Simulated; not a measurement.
Structure: Li3As (P6_3/mmc) from a database structure, at its r2SCAN minimum. Space group P6_3/mmc (No. 194), hexagonal; a = 4.352 Å, c = 7.773 Å in the conventional setting, 15.94 Å³ an atom. Li is surrounded by 3 As at 2.51 Å; Li is surrounded by 1 Li at 2.57 Å and 4 As at 2.60–2.82 Å; As is surrounded by 11 Li at 2.51–2.82 Å.

```
Li As
1.0
     4.35244    0.00000    0.00000
    -2.17622    3.76932    0.00000
     0.00000    0.00000    7.77299
Li As
6 2
Direct
  0.00000 0.00000 0.25000
  0.00000 0.00000 0.75000
  0.33333 0.66667 0.58471
  0.66667 0.33333 0.08471
  0.66667 0.33333 0.41529
  0.33333 0.66667 0.91529
  0.33333 0.66667 0.25000
  0.66667 0.33333 0.75000
```

The questions ask for values computed with a plane-wave code on this geometry. (Simulation; spin polarisation is off.)

**Question.** Is there a gap with PBE, and of what kind?

**Answer.** With PBE the valence top lies at Γ and the conduction bottom at K, 0.64 eV higher; the smallest vertical gap, at Γ, is 1.80 eV.

**Question.** How does the gap change from PBE to HSE06 (6×6×2)?

**Answer.** HSE06 gives an indirect gap of 1.17 eV, from Γ to K; the least direct gap is 2.50 eV at Γ. The gap differs by +0.53 eV from PBE's.

**Question.** Estimate the gap with DDH-PBE0 on 6×6×2.

**Answer.** The DDH-PBE0 gap is indirect, 1.24 eV (Γ to K), below the direct gap of 2.49 eV at Γ. The share of exact exchange is 0.133. The gap differs by +0.60 eV from PBE's.

**Question.** Estimate the gap with PBE0 on 6×6×2.

**Answer.** PBE0 gives an indirect gap of 1.79 eV, from Γ to K; the least direct gap is 3.13 eV at Γ. The gap differs by +1.15 eV from PBE's.

Spin-orbit coupling is left out.

The meshes of the hybrids are coarse, so their gaps aren't converged to the digits shown.

Run times: 7 timed runs behind this (inputs of 8 atoms) took 12 s to 4.4 min of wall time each (median 75 s), on 2 threads of AMD EPYC 7R13 (Zen 3), plus one NVIDIA H100 GPU for 3 of the runs. Among them: PBE relaxation, 12 s on 2 threads; PBE band structure, 14 s on 2 threads; r2SCAN relaxation, 21 s on 2 threads; HSE06 single point, 75 s on one NVIDIA H100 GPU, with 2 threads; PBE0 single point, 81 s on one NVIDIA H100 GPU, with 2 threads. The times give a sense of scale, and aren't a controlled comparison. The hosts were shared, and the program was a development build.
